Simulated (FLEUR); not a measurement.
A run of FLEUR MaX-R8.1 (later development tree) is set up as follows.

File inp.xml:

```xml
<?xml version="1.0" encoding="UTF-8" standalone="no"?>
<fleurInput fleurInputVersion="0.39">
   <comment>
      AlP                                                                                                 
   </comment>
   <calculationSetup>
      <cutoffs Kmax="4.9" Gmax="15.2" GmaxXC="15.2" numbands="0"/>
      <scfLoop itmax="60" minDistance="0.00001" maxIterBroyd="15" imix="Anderson" alpha="0.05" precondParam="0.0" spinf="2.0" sdNocoIR="T"/>
      <coreElectrons ctail="T" frcor="F" kcrel="0" coretail_lmax="0"/>
      <xcFunctional name="pbe" relativisticCorrections="F"/>
      <magnetism jspins="1"/>
      <soc l_soc="F" theta="0.0" phi="0.0" spav="F"/>
      <expertModes spex="0" secvar="F"/>
      <geometryOptimization l_f="T" forcealpha="1.0" forcemix="BFGS" epsdisp="0.0005" epsforce="0.0002"/>
      <ldaU l_linMix="F" mixParam="0.05" spinf="1.0"/>
   </calculationSetup>
   <cell>
      <bzIntegration valenceElectrons="22.0" mode="hist" fermiSmearingEnergy="0.00183747">
         <kPointListSelection listName="default-1"/>
         <!-- k-points included here -->
         <xi:include xmlns:xi="http://www.w3.org/2001/XInclude" href="kpts.xml"> </xi:include>
      </bzIntegration>
      <!-- symmetry operations included here -->
      <xi:include xmlns:xi="http://www.w3.org/2001/XInclude" href="sym.xml"> </xi:include>
      <bulkLattice scale="1.0">
         <bravaisMatrix>
            <row-1>    0.0000000000000000     5.1504485525972994     5.1504485525972994</row-1>
            <row-2>    5.1504485525972994     0.0000000000000000     5.1504485525972994</row-2>
            <row-3>    5.1504485525972994     5.1504485525972994     0.0000000000000000</row-3>
         </bravaisMatrix>
      </bulkLattice>
   </cell>
   <atomSpecies>
      <species name="Phosphorous (P)" element="P" atomicNumber="15">
         <mtSphere radius="2.0" gridPoints="669" logIncrement="0.017"/>
         <atomicCutoffs lmax="8" lnonsphr="6"/>
         <electronConfig flipSpins="F">
            <coreConfig>(1s1/2) (2s1/2)</coreConfig>
            <valenceConfig>(2p1/2) (2p3/2) (3s1/2) (3p1/2) (3p3/2)</valenceConfig>
            <stateOccupation state="(3p1/2)" spinUp="0.500000" spinDown="0.500000"/>
            <stateOccupation state="(3p3/2)" spinUp="1.000000" spinDown="1.000000"/>
         </electronConfig>
         <energyParameters s="3" p="3" d="3" f="4"/>
         <lo type="SCLO" l="1" n="2" eDeriv="0"/>
         <lo type="SCLO" l="0" n="3" eDeriv="2"/>
         <lo type="SCLO" l="2" n="3" eDeriv="2"/>
         <lo type="SCLO" l="3" n="4" eDeriv="2"/>
      </species>
      <species name="Aluminum (Al)" element="Al" atomicNumber="13">
         <mtSphere radius="2.0" gridPoints="669" logIncrement="0.017"/>
         <atomicCutoffs lmax="8" lnonsphr="6"/>
         <electronConfig flipSpins="F">
            <coreConfig>(1s1/2)</coreConfig>
            <valenceConfig>(2s1/2) (2p1/2) (2p3/2) (3s1/2) (3p1/2) (3p3/2)</valenceConfig>
            <stateOccupation state="(3p1/2)" spinUp="0.166667" spinDown="0.166667"/>
            <stateOccupation state="(3p3/2)" spinUp="0.333333" spinDown="0.333333"/>
         </electronConfig>
         <energyParameters s="3" p="3" d="3" f="4"/>
         <lo type="SCLO" l="0" n="2" eDeriv="0"/>
         <lo type="SCLO" l="1" n="2" eDeriv="0"/>
         <lo type="SCLO" l="2" n="3" eDeriv="2"/>
         <lo type="SCLO" l="3" n="4" eDeriv="2"/>
      </species>
   </atomSpecies>
   <atomGroups>
      <atomGroup species="Phosphorous (P)">
         <relPos label="                   1">-.2324500000 -.2513780000 -.2690790000</relPos>
         <force calculate="T" relaxXYZ="TTT"/>
      </atomGroup>
      <atomGroup species="Aluminum (Al)">
         <relPos label="                   2">.0038790000 -.0087620000 -.0015100000</relPos>
         <force calculate="T" relaxXYZ="TTT"/>
      </atomGroup>
   </atomGroups>
   <output dos="F" band="F" slice="F">
      <checks vchk="F" cdinf="F"/>
      <bandDOS minEnergy="-.5*Htr" maxEnergy="0.5*Htr" sigma="0.015" storeEVData="T"/>
      <vacuumDOS vacdos="F" integ="F" star="F" nstars="0" locx1="0.0" locy1="0.0" locx2="0.0" locy2="0.0" nstm="0" tworkf="0.0"/>
      <unfoldingBand unfoldBand="F" supercellX="1" supercellY="1" supercellZ="1"/>
      <plotting iplot="0" polar="F">
         <plot TwoD="T" vec1="  1.0  0.0  0.0" vec2="  0.0  1.0  0.0" vec3="  0.0  0.0  1.0" zero="  0.0  0.0  0.0" file="plot"/>
      </plotting>
      <chargeDensitySlicing numkpt="0" minEigenval="0.0" maxEigenval="0.0" nnne="0" pallst="F"/>
      <specialOutput eonly="F"/>
      <moessbauerParams electricFieldGradient="T" isomerShift="T" coreHyperfine="T" valenceHyperfine="T"/>
      <magneticCircularDichroism mcd="F" energyLo="-10.0" energyUp="0.0"/>
   </output>
  <!-- We include the file relax.xml here to enable relaxations (see documentation) -->
  <xi:include xmlns:xi="http://www.w3.org/2001/XInclude" href="relax.xml"> <xi:fallback/> </xi:include>
</fleurInput>
```

The input crystal.txt:

```
AlP
&input cartesian=F /
0.0000000000  2.7255000000  2.7255000000
2.7255000000  0.0000000000  2.7255000000
2.7255000000  2.7255000000  0.0000000000
1.8897261246
1.0 1.0 1.0

2
15 0.7675500000  0.7486220000  0.7309210000
13 0.0038790000  -0.0087620000  -0.0015100000

&kpt div1=8 div2=8 div3=8 gamma=T /
```

Potentials or basis: all-electron, FLAPW.

The run is started by

```sh
$ inpgen -f crystal.txt -profile fastHighL
$ # inp.xml edited to the form shown
$ fleur_MPI
```

Task: Predict the largest force.

Result: 0.700 eV/Å.

Task: Estimate the band gap on the k mesh.

Result: 1.40 eV, indirect (least direct gap 3.18 eV).

Forces in eV/Å, atoms in the order of the input:
```
P    0.310  0.163 -0.606
Al  -0.310 -0.163  0.606
```

A k mesh can miss the band edges.

The PBE single point behind this (2 atoms in its input) took 25 min (wall time) on one thread of Arm Neoverse V1. Command: `inpgen -f crystal.txt -profile fastHighL; fleur_MPI`. The host was shared with other jobs, which can slow a run.
